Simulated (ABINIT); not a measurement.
WO3 in ABINIT: convergence with k mesh

WO3:

```xyz
4
Lattice="3.8062 0.0000 0.0000 0.0000 3.8062 0.0000 0.0000 0.0000 3.8062" Properties=species:S:1:pos:R:3 pbc="T T T"
W     0.0000    0.0000    0.0000
O     1.9031    0.0000    0.0000
O     0.0000    1.9031    0.0000
O     0.0000    0.0000    1.9031
```

The cell comes from a database or a generator and needn't be the stable form of this composition.

* Program: ABINIT 10.8.3 (patched build)
* Task: single point
* Functional: PBE
* Potentials or basis: JTH PAW PBE v2.0
* Cutoff: 626 eV
* k mesh: 1 × 1 × 1
* Occupations: gaussian, width 0.1 eV
* Spin: no spin polarisation

These are the settings of the first run; the series varies k mesh, with any setting tied to it.

Hardware: 1 thread of Arm Neoverse V2, with other jobs on the host.

**Question.** The values tried are 1 × 1 × 1, 2 × 2 × 2, 3 × 3 × 3, 4 × 4 × 4, 5 × 5 × 5, 6 × 6 × 6, 7 × 7 × 7, 9 × 9 × 9, 10 × 10 × 10, loosest first. From which on does the pressure stay within 0.1 GPa of the tightest run that finished?

**Answer.** From 4 × 4 × 4 on.

```tsv
k mesh	energy less the tightest run, at zero smearing (meV/atom)	pressure (GPa)	SCF cycles	CPU time (s)	peak memory (GiB)
1 × 1 × 1	6364.00	67.55	49	19	0.1
2 × 2 × 2	421.84	7.58	24	13	0.1
3 × 3 × 3	74.53	5.22	19	12	0.11
4 × 4 × 4	17.71	4.95	20	20	0.11
5 × 5 × 5	4.81	4.90	18	20	0.11
6 × 6 × 6	1.46	4.89	19	33	0.12
7 × 7 × 7	0.52	4.90	22	40	0.12
9 × 9 × 9	0.06	4.90	16	48	0.14
10 × 10 × 10	0.00	4.90	16	72	0.17
```

Against the tightest run, the energy stays within 1 meV/atom from 7 × 7 × 7 on. Meshes of other sizes hit other points, so gaps and Fermi surfaces needn't settle smoothly. The tightest run that finished is the yardstick and may itself not be fully converged.

Caveat, for the tightest run too: spin-orbit coupling is left out, which moves the levels of the heavy elements; the atomic spheres overlap.
